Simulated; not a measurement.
The system is Sr2MgMoO6.

```
Mo Sr Mg O
1.0
     5.56906    0.00000    0.00000
    -0.00146    5.57039    0.00000
    -2.78449   -2.78367    3.96203
Mo Sr Mg O
1 2 1 6
Direct
  0.00000 0.00000 0.00000
  0.24850 0.74846 0.49980
  0.75150 0.25154 0.50020
  0.50000 0.50000 0.00000
  0.22272 0.73314 0.01640
  0.77728 0.26686 0.98360
  0.74138 0.78120 0.01536
  0.25862 0.21880 0.98464
  0.75920 0.76852 0.50606
  0.24080 0.23148 0.49394
```

```yaml
Program: an electronic-structure code
Task: single point
Functional: PBE
Potentials_or_basis: built-in PAW
Cutoff: "420 eV (not typed: the program's choice for these potentials)"
k_mesh: 6 × 6 × 7
Occupations: fermi-dirac, width 0.05 eV
Spin: no spin polarisation
```

On this cell: pressure 1.4 GPa; largest force 1.615 eV/Å; band gap on the k mesh 1.87 eV, indirect (least direct gap 1.92 eV).

The same run follows on a disturbed copy (atoms moved at random, drawn with an rms of 0.05 Å):

```
Mo Sr Mg O
1.0
     5.56906    0.00000    0.00000
    -0.00146    5.57039    0.00000
    -2.78449   -2.78367    3.96203
Mo Sr Mg O
1 2 1 6
Direct
  0.99743 0.97668 0.98297
  0.24384 0.74077 0.49054
  0.74816 0.25308 0.49964
  0.49140 0.49275 0.99087
  0.24014 0.73408 0.03771
  0.77770 0.28139 0.99896
  0.73462 0.77410 0.01591
  0.26181 0.21541 0.98227
  0.75528 0.76679 0.49815
  0.25327 0.24635 0.52416
```

Question: What changes?

Answer: The energy moves by +97.4 meV/atom; pressure -0.6 GPa; largest force 4.237 eV/Å; band gap on the k mesh 1.34 eV, indirect (least direct gap 1.36 eV).

Forces in eV/Å, atoms in the order of the input:
```
Mo  -0.934  1.591  1.347
Sr  -0.055  0.043  0.057
Sr   0.086 -0.497 -0.105
Mg   0.439 -0.297  0.839
O   -1.604  2.121 -0.916
O    1.756 -2.437  0.360
O    1.970  2.272 -0.828
O   -1.623 -2.246  0.940
O   -0.204 -1.280  2.476
O    0.169  0.729 -4.170
```

Stress tensor (GPa, compression positive):
```
-0.18 -0.09  0.61
-0.09 -2.68  2.79
 0.61  2.79  1.16
```

Caveats: odd divisions of the mesh miss points on the zone boundary, where band edges often lie, so the gap on the mesh can be too wide; forces of over 1 eV/Å show positions far from the minimum, so gaps and moduli don't describe the material at rest (some runs).

A k mesh can miss the band edges.

Of two timed runs behind this (PBE single point; inputs of 10 atoms), the shorter took 9.2 s of wall time and the longer 22 s, on 4 threads of Arm Neoverse V2. Launch command: `dft run input.yaml --threads 4 --pin off --max-ram 11264MiB --backend cpu --events-out ev --progress --plain --runs-dir out`. The hosts were shared, and the program was a development build.
